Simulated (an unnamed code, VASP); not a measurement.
# Co3O4: VASP beside the unnamed code, part 2 of 2

Aim: how closely do two programs agree when they are given the same cell, functional and k mesh? The cell is taken from a series of runs on this material, whose earlier steps may have relaxed, scaled, displaced or heated it; both programs get it as it stands.

VASP 6.6.1 and the unnamed code.

So far: Set-up; the unnamed code: relaxation of cell and atoms, r2SCAN.

In doubt: warnings of the run leave room for a lower electronic state (step 2), so energies may not be the lowest and differences between runs may mislead.

### Step 3. VASP: relaxation of cell and atoms, r2SCAN

Level of this step: r2SCAN, spin-polarised from a ferromagnetic start; plane waves and PAW (Co, O) (VASP).

The same cell, functional, mesh and smearing now go to VASP, with its own data sets.

Lines of VASP's logs that name or quote its potential files are left out.

INCAR

```
SYSTEM = Co3O4
PREC = Accurate
ENCUT = 660
EDIFF = 1E-07
NELM = 200
ISMEAR = -1
SIGMA = 0.1
LREAL = .FALSE.
ALGO = Normal
METAGGA = R2SCAN
LASPH = .TRUE.
NBANDS = 76
ISPIN = 2
MAGMOM = 0.05 0.05 0.05 0.05 2.36 2.36 0.06 0.06 0.06 0.06 0.06 0.06 0.06 0.06
LMAXMIX = 4
LORBIT = 11
LWAVE = .FALSE.
LCHARG = .FALSE.
ISIF = 3
IBRION = 2
NSW = 80
EDIFFG = -0.005
GGA_COMPAT = .FALSE.
NELMIN = 4
LMIXTAU = .TRUE.
KPAR = 4
```

POSCAR

```
Co3O4
1.0
    0.0000000000      4.0325000000      4.0325000000
    4.0325000000      0.0000000000      4.0325000000
    4.0325000000      4.0325000000      0.0000000000
Co O
6 8
Direct
    0.6250000000      0.6250000000      0.6250000000
    0.1250000000      0.6250000000      0.6250000000
    0.6250000000      0.6250000000      0.1250000000
    0.6250000000      0.1250000000      0.6250000000
    0.0000000000      0.0000000000      0.0000000000
    0.2500000000      0.2500000000      0.2500000000
    0.3880000000      0.3880000000      0.3880000000
    0.4140000000      0.8620000000      0.8620000000
    0.3880000000      0.3880000000      0.8360000000
    0.8620000000      0.4140000000      0.8620000000
    0.8360000000      0.3880000000      0.3880000000
    0.8620000000      0.8620000000      0.8620000000
    0.3880000000      0.8360000000      0.3880000000
    0.8620000000      0.8620000000      0.4140000000
```

KPOINTS

```
Automatic mesh
0
Gamma
7 7 7
0 0 0
```

Potentials, in the order of the species: Co and O (PBE family, release 64).

Run with:

```sh
> mpirun -np 4 vasp_std
```

Numbers of over 12 decimals in the logs are rounded to 6 here.

The program printed:

```text
[banner, memory and clock lines left out]
running    4 mpi-ranks, on    1 nodes
 distrk:  each k-point on    1 cores,    4 groups
 distr:  one band on    1 cores,    1 groups

 POSCAR found type information on POSCAR CoO
 POSCAR found :  2 types and      14 ions
|                                                                             |
|               ----> ADVICE to this user running VASP <----                  |
|                                                                             |
|     You enforced a specific xc type in the INCAR file but a different       |
|     [... a line on the potential file left out ...]
|     I HOPE YOU KNOW WHAT YOU ARE DOING!                                     |
|                                                                             |

 LDA part: xc-table for (None), standard interpolation
 POSCAR, INCAR and KPOINTS ok, starting setup
 FFT: planning ... GRIDC
 FFT: planning ... GRID_SOFT
 FFT: planning ... GRID
 WAVECAR not read
 entering main loop
       N       E                     dE             d eps       ncg     rms          rms(c)
DAV:   1     0.129849008946E+04    0.12985E+04   -0.52420E+04  6080   0.201E+03
DAV:   2     0.636266195755E+02   -0.12349E+04   -0.11097E+04  6112   0.502E+02
DAV:   3    -0.176240390273E+03   -0.23987E+03   -0.21849E+03  6388   0.230E+02
DAV:   4    -0.193518657133E+03   -0.17278E+02   -0.16807E+02  7128   0.630E+01
DAV:   5    -0.193940618596E+03   -0.42196E+00   -0.42034E+00  7280   0.979E+00    0.534E+01
DAV:   6    -0.173555303249E+03    0.20385E+02   -0.16516E+02  8708   0.147E+02    0.885E+01
DAV:   7    -0.151747576224E+03    0.21808E+02   -0.77420E+01  7632   0.140E+02    0.502E+01
DAV:   8    -0.147933398804E+03    0.38142E+01   -0.37000E+01  8460   0.919E+01    0.397E+01
DAV:   9    -0.144696078951E+03    0.32373E+01   -0.13113E+01  7928   0.613E+01    0.216E+01
DAV:  10    -0.145400011053E+03   -0.70393E+00   -0.29687E+00  7536   0.193E+01    0.823E+00
DAV:  11    -0.145685142298E+03   -0.28513E+00   -0.77397E-01  9464   0.914E+00    0.474E+00
DAV:  12    -0.145799774101E+03   -0.11463E+00   -0.19671E-01  7336   0.255E+00    0.451E+00
DAV:  13    -0.145949094132E+03   -0.14932E+00   -0.87021E-03 10212   0.122E+00    0.403E+00
DAV:  14    -0.146237355375E+03   -0.28826E+00   -0.78906E-02  9364   0.453E+00    0.244E+00
[...]
DAV:  21    -0.146365427660E+03   -0.47933E-04   -0.55008E-05  9132   0.158E-01    0.334E-02
DAV:  22    -0.146365437909E+03   -0.10249E-04   -0.49477E-05  9068   0.467E-02    0.204E-02
DAV:  23    -0.146365440232E+03   -0.23234E-05   -0.77250E-06  6968   0.220E-02    0.205E-02
DAV:  24    -0.146365440071E+03    0.16137E-06   -0.56849E-07  6620   0.184E-02    0.131E-02
DAV:  25    -0.146365439204E+03    0.86686E-06   -0.78872E-07  6976   0.174E-02    0.781E-03
DAV:  26    -0.146365439598E+03   -0.39424E-06   -0.61847E-07  6920   0.748E-03    0.513E-03
DAV:  27    -0.146365440352E+03   -0.75400E-06   -0.12684E-07  4792   0.991E-03    0.173E-03
DAV:  28    -0.146365440257E+03    0.95795E-07   -0.33678E-07  4932   0.326E-03
   1 F= -.14636544E+03 E0= -.14636386E+03  d E =-.146365E+03  mag=     5.9998
[...]
2 F= -.14636281E+03 E0= -.14636133E+03  d E =0.262883E-02  mag=     5.9997
[...]
3 F= -.14637100E+03 E0= -.14636946E+03  d E =-.555839E-02  mag=     5.9997
[...]
4 F= -.14637100E+03 E0= -.14636946E+03  d E =-.555870E-02  mag=     5.9997
[...]
5 F= -.14637099E+03 E0= -.14636946E+03  d E =-.555378E-02  mag=     5.9997
 curvature:  -0.27 expect dE=-0.358E-04 dE for cont linesearch -0.233E-05
 ZBRENT: accuracy reached
 trial: gam= 0.02410 g(F)=  0.133E-03 g(S)=  0.140E-06 ort =-0.463E-03 (trialstep = 0.894E+00)
 search vector abs. value=  0.125E-03
 bond charge predicted
       N       E                     dE             d eps       ncg     rms          rms(c)
DAV:   1    -0.146371054026E+03   -0.60069E-04   -0.25553E-02  6080   0.681E-01    0.805E-02
DAV:   2    -0.146371047333E+03    0.66929E-05   -0.10055E-03  8644   0.258E-01    0.551E-02
DAV:   3    -0.146371044036E+03    0.32969E-05   -0.11302E-04  7940   0.208E-01    0.599E-02
DAV:   4    -0.146371028354E+03    0.15682E-04   -0.20281E-05  8532   0.842E-02    0.283E-02
DAV:   5    -0.146371027866E+03    0.48830E-06   -0.55430E-06  8212   0.260E-02    0.130E-02
DAV:   6    -0.146371027274E+03    0.59237E-06   -0.22899E-06  6824   0.164E-02    0.467E-03
DAV:   7    -0.146371026782E+03    0.49158E-06   -0.27087E-07  6192   0.748E-03    0.140E-03
DAV:   8    -0.146371026786E+03   -0.34761E-08   -0.65491E-08  3512   0.275E-03
   6 F= -.14637103E+03 E0= -.14636948E+03  d E =-.327486E-04  mag=     5.9997
 trial-energy change:   -0.000033  1 .order   -0.000047   -0.000109    0.000014
 step:   0.6732(harm=  0.7926)  dis= 0.00032  next Energy=  -146.371029 (dE=-0.347E-04)
 reached required accuracy - stopping structural energy minimisation
```

Parts of OUTCAR (step 3):

```text
ion  position               nearest neighbor table
   1  0.625  0.625  0.625-   8 1.92  10 1.92  11 1.92  13 1.92   9 1.92  14 1.92   2 2.85   3 2.85
                             4 2.85   3 2.85   4 2.85   2 2.85
   2  0.125  0.625  0.625-   9 1.92  10 1.92  13 1.92  14 1.92   7 1.92  12 1.92   1 2.85   3 2.85
                             4 2.85   1 2.85   3 2.85   4 2.85
   3  0.625  0.625  0.125-   8 1.92  10 1.92  11 1.92  13 1.92  12 1.92   7 1.92   1 2.85   1 2.85
                             2 2.85   4 2.85   4 2.85   2 2.85
   4  0.625  0.125  0.625-   8 1.92   9 1.92  11 1.92  14 1.92  12 1.92   7 1.92   1 2.85   3 2.85
                             1 2.85   2 2.85   3 2.85   2 2.85
   5  0.000  0.000  0.000-  12 1.93  10 1.93   8 1.93  14 1.93
   6  0.250  0.250  0.250-   7 1.93   9 1.93  11 1.93  13 1.93
   7  0.388  0.388  0.388-   2 1.92   3 1.92   4 1.92   6 1.93
   8  0.414  0.862  0.862-   3 1.92   4 1.92   1 1.92   5 1.93
   9  0.388  0.388  0.836-   2 1.92   4 1.92   1 1.92   6 1.93
  10  0.862  0.414  0.862-   2 1.92   3 1.92   1 1.92   5 1.93
  11  0.836  0.388  0.388-   3 1.92   4 1.92   1 1.92   6 1.93
  12  0.862  0.862  0.862-   2 1.92   3 1.92   4 1.92   5 1.93
  13  0.388  0.836  0.388-   2 1.92   3 1.92   1 1.92   6 1.93
  14  0.862  0.862  0.414-   2 1.92   4 1.92   1 1.92   5 1.93

  LATTYP: Found a face centered cubic cell.
 ALAT       =     8.0650000000

 Subroutine GETGRP returns: Found 48 space group operations
 (whereof 24 operations were pure point group operations)

The static configuration has the point symmetry T_d .
 The point group associated with its full space group is O_h .

 Found     20 irreducible k-points:

   k-points           NKPTS =     20   k-points in BZ     NKDIM =     20   number of bands    NBANDS=     76

   dimension x,y,z NGX =    48 NGY =   48 NGZ =   48
   dimension x,y,z NGXF=    96 NGYF=   96 NGZF=   96

   ENCUT  =  660.0 eV  48.51 Ry    6.96 a.u.  11.95 11.95 11.95*2*pi/ulx,y,z

   NELECT =     102.0000    total number of electrons

 k-points in reciprocal lattice and weights: Automatic mesh
   0.00000000  0.00000000  0.00000000       0.003
   0.14285714  0.00000000  0.00000000       0.023
   0.28571429  0.00000000  0.00000000       0.023
   0.42857143  0.00000000  0.00000000       0.023
   0.14285714  0.14285714  0.00000000       0.017
   0.28571429  0.14285714  0.00000000       0.070
   0.42857143  0.14285714  0.00000000       0.070
  -0.42857143  0.14285714  0.00000000       0.070
  -0.28571429  0.14285714  0.00000000       0.070
[...]
-0.42857143  0.42857143  0.14285714       0.070
  -0.28571429  0.42857143  0.14285714       0.070

 average (electrostatic) potential at core
       1 -86.6317       2 -86.6317       3 -86.6317       4 -86.6317       5 -86.6508
       6 -86.6508       7 -72.8095       8 -72.8095       9 -72.8095      10 -72.8095
      11 -72.8095      12 -72.8095      13 -72.8095      14 -72.8095

 E-fermi :   7.2087

 spin component 1
 k-point     1 :       0.0000    0.0000    0.0000
  band No.  band energies     occupation
    ...
     50       5.7370      1.00000
     51       5.7370      1.00000
     52       5.8702      1.00000
     53       5.8702      1.00000
     54       5.8702      1.00000
     55       8.9028      0.00000
     56       8.9028      0.00000
     57       8.9028      0.00000
     58       9.0380      0.00000
     59       9.0380      0.00000
    ...

 k-point     2 :       0.1429    0.0000    0.0000
  band No.  band energies     occupation
    ...
     50       5.7527      1.00000
     51       5.8012      1.00000
     52       5.9273      1.00000
     53       5.9273      1.00000
     54       6.0324      0.99999
     55       8.8238      0.00000
     56       8.8616      0.00000
     57       8.8616      0.00000
     58       8.9764      0.00000
     59       8.9765      0.00000
    ...

 k-point     3 :       0.2857    0.0000    0.0000
  band No.  band energies     occupation
    ...
     50       5.8063      1.00000
     51       5.8969      1.00000
     52       6.0281      0.99999
     53       6.0281      0.99999
     54       6.1647      0.99997
     55       8.6482      0.00000
     56       8.7596      0.00000
     57       8.7596      0.00000
     58       8.8134      0.00000
     59       8.8135      0.00000
    ...

 k-point     4 :       0.4286    0.0000    0.0000
  band No.  band energies     occupation
    ...
     50       5.9306      1.00000
     51       5.9542      1.00000
     52       6.0646      0.99999
     53       6.0646      0.99999
     54       6.2125      0.99995
     55       8.5070      0.00000
     56       8.6664      0.00000
     57       8.6664      0.00000
     58       8.6789      0.00000
     59       8.6790      0.00000
    ...

 k-point     5 :       0.1429    0.1429    0.0000
  band No.  band energies     occupation
    ...
     50       5.7573      1.00000
     51       5.7885      1.00000
     52       5.8667      1.00000
     53       6.0616      0.99999
     54       6.0616      0.99999
     55       8.7030      0.00000
     56       8.8778      0.00000
     57       8.8778      0.00000
     58       8.9510      0.00000
     59       8.9510      0.00000
    ...

 k-point     6 :       0.2857    0.1429    0.0000
  band No.  band energies     occupation
    ...
     50       5.8254      1.00000
     51       5.8510      1.00000
     52       5.9104      1.00000
     53       6.1677      0.99997
     54       6.1907      0.99996
     55       8.5194      0.00000
     56       8.7455      0.00000
     57       8.7681      0.00000
     58       8.8398      0.00000
     59       8.8784      0.00000
    ...

  Total        0.0309632      0.0309632      0.0309632      0.0000000      0.0000000      0.0000000
  in kB        0.3811577      0.3811577      0.3811577      0.0000000      0.0000000      0.0000000
  external PRESSURE =       0.3811577 kB  Pullay stress =       0.0000000 kB

  energy-cutoff  :      660.00
  volume of cell :      130.15
      direct lattice vectors                 reciprocal lattice vectors
    -0.000000000  4.022295077  4.022295077    -0.124307141  0.124307141  0.124307141
     4.022295077 -0.000000000  4.022295077     0.124307141 -0.124307141  0.124307141
     4.022295077  4.022295077  0.000000000     0.124307141  0.124307141 -0.124307141

 POSITION                                       TOTAL-FORCE (eV/Angst)
 -----------------------------------------------------------------------------------
      5.02787      5.02787      5.02787        -0.000000     -0.000000     -0.000000
      5.02787      3.01672      3.01672        -0.000000     -0.000000     -0.000000
      3.01672      3.01672      5.02787        -0.000000     -0.000000     -0.000000
      3.01672      5.02787      3.01672        -0.000000     -0.000000     -0.000000
      0.00000      0.00000      0.00000        -0.000000     -0.000000     -0.000000
      2.01115      2.01115      2.01115        -0.000000     -0.000000     -0.000000
      3.12161      3.12161      3.12161         0.000441      0.000441      0.000441
      6.93413      5.13275      5.13275        -0.000441      0.000441      0.000441
      4.92298      4.92298      3.12161        -0.000441     -0.000441      0.000441
      5.13275      6.93413      5.13275         0.000441     -0.000441      0.000441
      3.12161      4.92298      4.92298         0.000441     -0.000441     -0.000441
      6.93413      6.93413      6.93413        -0.000441     -0.000441     -0.000441
      4.92298      3.12161      4.92298        -0.000441      0.000441     -0.000441
      5.13275      5.13275      6.93413         0.000441      0.000441     -0.000441
 -----------------------------------------------------------------------------------
    total drift:                                0.000000      0.000000      0.000000

  FREE ENERGIE OF THE ION-ELECTRON SYSTEM (eV)
  ---------------------------------------------------
  free  energy   TOTEN  =      -146.3710267856 eV

  energy  without entropy=     -146.3679281388  energy(sigma->0) =     -146.36947746

 reached required accuracy - stopping structural energy minimisation

 total charge
# of ion       s       p       d       tot
------------------------------------------
    1        0.432   0.668   7.275   8.374
    2        0.432   0.668   7.275   8.374
    3        0.432   0.668   7.275   8.374
    4        0.432   0.668   7.275   8.374
    5        0.372   0.484   7.130   7.986
    6        0.372   0.484   7.130   7.986
    7        1.559   3.502   0.000   5.060
    8        1.559   3.502   0.000   5.060
    9        1.559   3.502   0.000   5.060
   10        1.559   3.502   0.000   5.060
   11        1.559   3.502   0.000   5.060
   12        1.559   3.502   0.000   5.060
   13        1.559   3.502   0.000   5.060
   14        1.559   3.502   0.000   5.060
--------------------------------------------------
tot         14.941  31.651  43.360  89.953

 magnetization (x)
# of ion       s       p       d       tot
------------------------------------------
    1        0.004   0.007   0.054   0.064
    2        0.004   0.007   0.054   0.064
    3        0.004   0.007   0.054   0.064
    4        0.004   0.007   0.054   0.064
    5        0.020   0.067   2.466   2.552
    6        0.020   0.067   2.466   2.552
    7        0.006   0.051   0.000   0.057
    8        0.006   0.051   0.000   0.057
    9        0.006   0.051   0.000   0.057
   10        0.006   0.051   0.000   0.057
   11        0.006   0.051   0.000   0.057
   12        0.006   0.051   0.000   0.057
   13        0.006   0.051   0.000   0.057
   14        0.006   0.051   0.000   0.057
--------------------------------------------------
tot          0.103   0.565   5.147   5.816

[... 6 further parts left out ...]
```

CONTCAR:

```
Co3O4
   1.00000000000000
    -0.0000000000000000    4.0222950768570200    4.0222950768570200
     4.0222950768570200   -0.0000000000000000    4.0222950768570200
     4.0222950768570200    4.0222950768570200    0.0000000000000000
  Co              O
     6     8
Direct
     0.6250000000000000    0.6250000000000000    0.6250000000000000
     0.1250000000000000    0.6250000000000000    0.6250000000000000
     0.6250000000000000    0.6250000000000000    0.1250000000000000
     0.6250000000000000    0.1250000000000000    0.6250000000000000
     0.0000000000000000    0.0000000000000000    0.0000000000000000
     0.2500000000000000    0.2500000000000000    0.2500000000000000
     0.3880378807562300    0.3880378807562300    0.3880378807562300
     0.4141136422686970    0.8619621192437701    0.8619621192437701
     0.3880378807562300    0.3880378807562300    0.8358863577313029
     0.8619621192437701    0.4141136422686970    0.8619621192437701
     0.8358863577313029    0.3880378807562300    0.3880378807562300
     0.8619621192437701    0.8619621192437701    0.8619621192437701
     0.3880378807562300    0.8358863577313029    0.3880378807562300
     0.8619621192437701    0.8619621192437701    0.4141136422686970
```

The magnetic state follows from one typed start and may not be the lowest. The run keeps the 48 symmetry operations of its start, so it cannot find a distortion of lower symmetry.

### Step 4. Comparison

Known differences besides the potentials themselves: VASP starts from the moments at which the unnamed code ended; VASP keeps PBE cores, the unnamed code makes them for the functional; the data sets hold 150 valence electrons in the unnamed code (on its default PAW (the set named soft_2) files) and 102 in VASP; the cutoff is 500 eV in the unnamed code and 660 eV in VASP; the unnamed code adds a Pulay correction to the stress that steers its cell, VASP none; site moments are counted in spheres of each program's own size. Total energies have different zeros and are not compared.

The two programs side by side:

```
                                         quantity  unnamed   VASP  difference
                                      volume (Å³)  130.14  130.15     -0.01 %
edge a after relaxation, in the typed setting (Å)   5.688   5.688     +0.00 %
                                total moment (μB)    6.00    6.00        0.00
                               moment on Co6 (μB)    2.36    2.55       -0.19
                               moment on Co5 (μB)    2.36    2.55       -0.19
                               moment on Co1 (μB)    0.05    0.06       -0.01
                               moment on Co2 (μB)    0.05    0.06       -0.01
                               moment on Co4 (μB)    0.05    0.06       -0.01
                               moment on Co3 (μB)    0.05    0.06       -0.01
                                moment on O7 (μB)    0.06    0.06        0.00
                                moment on O8 (μB)    0.06    0.06        0.00
```

### Step 5. What came out

```
difference in volume (relaxation of cell and atoms, r2SCAN) : -0.0094 %
```

The difference in volume is -0.0094 % (relaxation of cell and atoms, r2SCAN), within the 1.2 % picked in this series as the mark of a large difference, as far as the stopping tolerances let one tell. The data sets hold unlike numbers of valence electrons (150 in the unnamed code and 102 in VASP), so part of the differences may come from the potentials. Such differences can come from data sets, numerical settings and the points named under the comparisons, not from the functional's error against experiment.

[Lines on the potential files, build, host, timing and source positions are cut from VASP's logs without a mark.]

[Logs are printed without paths, hosts, clocks, repeated set-up lines and the standing remarks that a program may print on its own settings, such as how far it seeks lower states.]

[Hosts, paths, dates, database ids (printed as entryN), source tags and the programs' standing remarks are cut or masked in the printed files.]

[VASP runs that did not converge can be left out without a line of their own.]
